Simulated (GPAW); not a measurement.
# Li2S (Fm-3m) in GPAW: further runs, part 2 of 2

GPAW 26.7.0. The steps go on from the part before.

### 4 Single point, PBE

File run.py:

```python
from ase.dft.bandgap import bandgap
from ase.io import read, write
from ase.units import Bohr, GPa
from gpaw import GPAW, PW
from gpaw.elf import elf_from_dft_calculation

atoms = read('Li2S.xyz')

calc = GPAW(mode=PW(800),
            xc='PBE',
            kpts={'size': (8, 8, 8), 'gamma': True},
            occupations={'name': 'methfessel-paxton', 'order': 0, 'width': 0.028999999999999998},
            nbands=12,
            convergence={'density': 1e-05, 'energy': 1e-05},
            maxiter=150,
            txt='gpaw.txt')
atoms.calc = calc
energy = atoms.get_potential_energy()
forces = atoms.get_forces()
stress = atoms.get_stress()
calc.write('gs.gpw')
write('result.traj', atoms)
print(f'Energy: {energy:.6f} eV')
print('Forces (eV/A):')
print(forces.round(4))
print('Stress (GPa):', (stress / GPa).round(3))
print('Fermi level:', round(calc.get_fermi_level(), 4), 'eV')
print(f'Gap: {bandgap(calc)[0]:.4f} eV, direct: {bandgap(calc, direct=True)[0]:.4f} eV')

# fields on the real-space grid
write('density.cube', atoms, data=calc.get_pseudo_density() * Bohr**3)
write('potential.cube', atoms, data=calc.get_electrostatic_potential())
write('elf.cube', atoms, data=elf_from_dft_calculation(calc).data)
```

File Li2S.xyz:

```xyz
3
Lattice="0.0000000000 2.8445000000 2.8445000000 2.8445000000 0.0000000000 2.8445000000 2.8445000000 2.8445000000 0.0000000000" Properties=species:S:1:pos:R:3 pbc="T T T"
S      0.0000000000      0.0000000000      0.0000000000
Li     4.2667500000      4.2667500000      4.2667500000
Li     1.4222500000      1.4222500000      1.4222500000
```

Potentials or basis: GPAW PAW data sets (gpaw-data 1.2.1), pw.

Started as:

```console
> OMP_NUM_THREADS=1 python run.py
```

gpaw.txt:

```text
__  _  _
 | _ |_)|_||  |
 |__||  | ||/\| - 26.7.0

Input parameters:
  mode=PW(ecut=800.0),
  convergence={'density': 1e-05, 'energy': 1e-05},
  kpts=MonkhorstPack(size=(8, 8, 8), gamma=True),
  maxiter=150,
  nbands=12,
  occupations=Occupations(name='methfessel-paxton', order=0, width=0.028999999999999998),
  xc=XC(name='PBE')

Diagonalizing LCAO Hamiltonian
Converting LCAO to pw mode

                    Li

           Li

       S

Atoms  # Å, Bohr magnetons
|   | symbol |        x |        y |        z |    initial magnetic moments |
|---|--------|----------|----------|----------|-----------------------------|
| 0 |      S | 0.000000 | 0.000000 | 0.000000 | ( 0.0000,  0.0000,  0.0000) |
| 1 |     Li | 4.266750 | 4.266750 | 4.266750 | ( 0.0000,  0.0000,  0.0000) |
| 2 |     Li | 1.422250 | 1.422250 | 1.422250 | ( 0.0000,  0.0000,  0.0000) |

Unit cell  # Å
| periodic |        x |        y |        z |  lengths |    angles |
|----------|----------|----------|----------|----------|-----------|
[... 211 lines left out ...]
  Free energy:     -11.939680
  Extrapolated:    -11.939680

dipole moment: (-18.203070, -18.203070, -18.203070)  # |e|*Ang

Fermi level: 3.230
Eigenvalues  # (at kpt = [0.000, 0.000, 0.000])
| band index |      eig [eV] | occ [0-2] |
|------------|---------------|-----------|
|          0 |        -9.565 |     2.000 |
|          1 |         1.494 |     2.000 |
|          2 |         1.494 |     2.000 |
|          3 |         1.494 |     2.000 |
|          4 |         5.771 |     0.000 |
|          5 |         7.715 |     0.000 |
|          6 |         7.715 |     0.000 |
|          7 |         7.715 |     0.000 |
|          8 |        13.977 |     0.000 |
|          9 |        13.977 |     0.000 |
|         10 |        13.977 |     0.000 |
|         11 |        18.704 |     0.000 |

Gap: 3.380 eV
Transition (v -> c):
  (s=0, k=0, n=3, [0.00, 0.00, 0.00]) -> (s=0, k=24, n=4, [0.50, 0.50, 0.00])
Direct/indirect transitions are different
Direct gap: 4.277 eV
Transition at: (s=0, k=0, n=3, [0.00, 0.00, 0.00])

Forces  # eV/Ang
|        x |        y |        z |
|----------|----------|----------|
| -0.00000 |  0.00000 |  0.00000 |  # S    0
|  0.00000 | -0.00000 | -0.00000 |  # Li   1
|  0.00000 | -0.00000 | -0.00000 |  # Li   2

Stress tensor  # eV/Ang^3
|         x |         y |         z |
|-----------|-----------|-----------|
| -0.005814 |  0.000000 |  0.000000 |
|  0.000000 | -0.005814 | -0.000000 |
|  0.000000 | -0.000000 | -0.005814 |

# Writing to gs.gpw (mode='')
```

stdout:

```text
Energy: -11.939680 eV
Forces (eV/A):
[[-0.  0.  0.]
 [ 0. -0. -0.]
 [ 0. -0. -0.]]
Stress (GPa): [-0.932 -0.932 -0.932 -0.     0.     0.   ]
Fermi level: 3.2295 eV
Gap: 3.3799 eV, direct: 4.2770 eV
```

Run time: 17 s. Hardware: 1 thread of Arm Neoverse V1, shared host; peak memory 0.17 GiB.

What came out:

```yaml
Free_energy: -11.9397 eV
Pressure: 0.9 GPa
Band_gap_on_the_k_mesh: 3.38 eV, indirect (least direct gap 4.28 eV)
```

Levels at points of the mesh, in eV from the valence-band top:
```csv
k point,band 2,band 3,band 4,band 5,band 6,band 7
"(0.00, 0.00, 0.00)",0.00,0.00,0.00,4.28,6.22,6.22
"(0.50, 0.50, 0.00)",-2.18,-1.43,-1.43,3.38,7.09,11.14
"(0.50, 0.50, 0.50)",-2.90,-0.51,-0.51,6.11,6.57,6.57
```

### 5 Single point, PBE

File run.py:

```python
from ase.dft.bandgap import bandgap
from ase.io import read, write
from ase.units import GPa
from gpaw import GPAW, PW

atoms = read('POSCAR')

calc = GPAW(mode=PW(800),
            xc='PBE',
            kpts={'size': (8, 8, 8), 'gamma': True},
            occupations={'name': 'methfessel-paxton', 'order': 0, 'width': 0.03},
            nbands=12,
            convergence={'density': 1e-05, 'energy': 1e-05},
            maxiter=150,
            txt='gpaw.txt')
atoms.calc = calc
energy = atoms.get_potential_energy()
forces = atoms.get_forces()
stress = atoms.get_stress()
calc.write('gs.gpw')
write('result.traj', atoms)
print(f'Energy: {energy:.6f} eV')
print('Forces (eV/A):')
print(forces.round(4))
print('Stress (GPa):', (stress / GPa).round(3))
print('Fermi level:', round(calc.get_fermi_level(), 4), 'eV')
print(f'Gap: {bandgap(calc)[0]:.4f} eV, direct: {bandgap(calc, direct=True)[0]:.4f} eV')
```

File POSCAR:

```
Li2S
1.0
    0.0000000000      2.8445000000      2.8445000000
    2.8445000000      0.0000000000      2.8445000000
    2.8445000000      2.8445000000      0.0000000000
S Li
1 2
Direct
    0.0000000000      0.0000000000      0.0000000000
    0.7500000000      0.7500000000      0.7500000000
    0.2500000000      0.2500000000      0.2500000000
```

Started as:

```console
> OMP_NUM_THREADS=1 python run.py
```

Wall time 17 s (1 thread of Arm Neoverse V1, shared host); peak memory 0.17 GiB.

Results (log left out):

```yaml
Free_energy: -11.9397 eV
Pressure: 0.9 GPa
Band_gap_on_the_k_mesh: 3.38 eV, indirect (least direct gap 4.28 eV)
```

Levels at points of the mesh, in eV from the valence-band top:
```csv
k point,band 1,band 2,band 3,band 4,band 5,band 6,band 7,band 8
"(0.00, 0.00, 0.00)",-11.06,0.00,0.00,0.00,4.28,6.22,6.22,6.22
"(0.50, 0.50, 0.00)",-10.49,-2.18,-1.43,-1.43,3.38,7.09,11.14,11.14
"(0.50, 0.50, 0.50)",-10.62,-2.90,-0.51,-0.51,6.11,6.57,6.57,8.43
```

### 6 Overview

```tsv
task	level	potentials or basis	cell	smearing	eigensolver	optimizer	fmax	max steps	target pressure	gap on the mesh (eV)	pressure (GPa)
relaxation of cell and atoms	BLYP+D3(BJ)	PAW data sets generated in the run's folder for this functional, pw	relaxed to -1 GPa	fermi-dirac 0.05 eV	davidson	BFGS	0.02 eV/Å	40	-1 GPa	3.56	-1.1
relaxation of cell and atoms	BLYP+D4	PAW data sets generated in the run's folder for this functional, pw	relaxed to -1 GPa	fermi-dirac 0.05 eV	davidson	BFGS	0.05 eV/Å	60	-1 GPa	3.64	-1.3
single point	PBE	GPAW PAW data sets (gpaw-data 1.2.1), pw	as given	gaussian 0.029 eV	-	-	-	-	-	3.38	0.9
single point	PBE	GPAW PAW data sets (gpaw-data 1.2.1), pw	as given	gaussian 0.03 eV	-	-	-	-	-	3.38	0.9
```

Alike in all rows: no spin polarisation; k mesh 8 × 8 × 8; cutoff (eV) 800.

Caveats: the real-space grid changes only in steps as the cell moves (some runs); the relaxation stopped at its first step, so nothing moved (some runs).

Total energies depend on the potentials used, so only differences within one code and one set of settings carry meaning.
